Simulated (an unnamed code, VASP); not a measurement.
This is a calculation of Cu for the unnamed code.

Contents of input.yaml:

```yaml
crystal:
  lattice:
    - [2.5837974578, 0.0, 0.0]
    - [-1.2918987289, 2.2376342367, 0.0]
    - [0.0, 0.0, 4.1932301247]
  atoms:
    - { symbol: Cu, position: [0.6666666667, 0.3333333333, 0.75] }
    - { symbol: Cu, position: [0.3333333333, 0.6666666667, 0.25] }
hamiltonian:
  xc: pbesol
  pseudopotentials: { kind: paw }
kpoints:
  mp_grid: { grid: [12, 12, 7] }
scf:
  occupations: { method: fermi_dirac, width: 0.05 }
output:
  forces: true
  stress: true
  eigenvalues: true
```

Potentials or basis: unnamed-code PAW.

Command:

```sh
$ dft run input.yaml --threads 1 --pin off --max-ram 3584MiB --backend cpu --events-out ev --progress --plain --runs-dir out
```

Question: Translate it to VASP 6.6.1. Potentials there: VASP PAW PBE potentials, release 64 (Cu).

Answer: As run (the cutoff follows the program's own potentials):

The input INCAR:

```
SYSTEM = Cu
PREC = Accurate ; ENCUT = 520
EDIFF = 1E-7 ; ISMEAR = -1
SIGMA = 0.05 ; LREAL = .FALSE.
LASPH = .TRUE. ; NELM = 100
ALGO = Normal ; ISIF = 2
LWAVE = .FALSE. ; LCHARG = .FALSE.
GGA = PS ; NBANDS = 18
```

The input KPOINTS:

```
regular mesh
0
G
  12 12 7
  0 0 0
```

Contents of POSCAR:

```
Cu
1.0
    2.5837974578      0.0000000000      0.0000000000
   -1.2918987289      2.2376342367      0.0000000000
    0.0000000000      0.0000000000      4.1932301247
Cu
2
Direct
    0.6666666667      0.3333333333      0.7500000000
    0.3333333333      0.6666666667      0.2500000000
```

Potentials or basis: VASP PAW PBE potentials, release 64 (Cu).

Run with:

```console
$ cat potpaw_PBE.64/Cu/POTCAR > POTCAR
$ mpirun -np 1 vasp_std > vasp.out
```

Both were run:

|  | VASP | unnamed code | unnamed code less VASP |
| --- | --- | --- | --- |
| gap on the k mesh at the Fermi level (eV) | none | none | - |
| pressure (GPa) | -8.7 | -9.4 | -0.70 |
| largest component of the traceless stress (GPa) | 0.06 | 0.02 | -0.034 |

A gap of «none» marks a metal or a gap that the smearing closes. The two sets of potentials don't hold the same shells in valence.

Caveats: the PAW data sets were made with another functional, which shifts forces and pressure a little (VASP); the PAW data sets come from PBE, with cores solved anew for the run's functional, which leaves a small shift of forces and pressure (unnamed code).

Run times:

- unnamed code: 2.2 s of wall time on 1 thread of an Intel Xeon at 2.3 GHz, started by `dft run input.yaml --threads 1 --pin off --max-ram 3584MiB --backend cpu --events-out ev --progress --plain --runs-dir out`.

Each run was timed once on a host shared with other jobs, which can slow it. A run may also have computed things that aren't shown. The unnamed code was a development build.
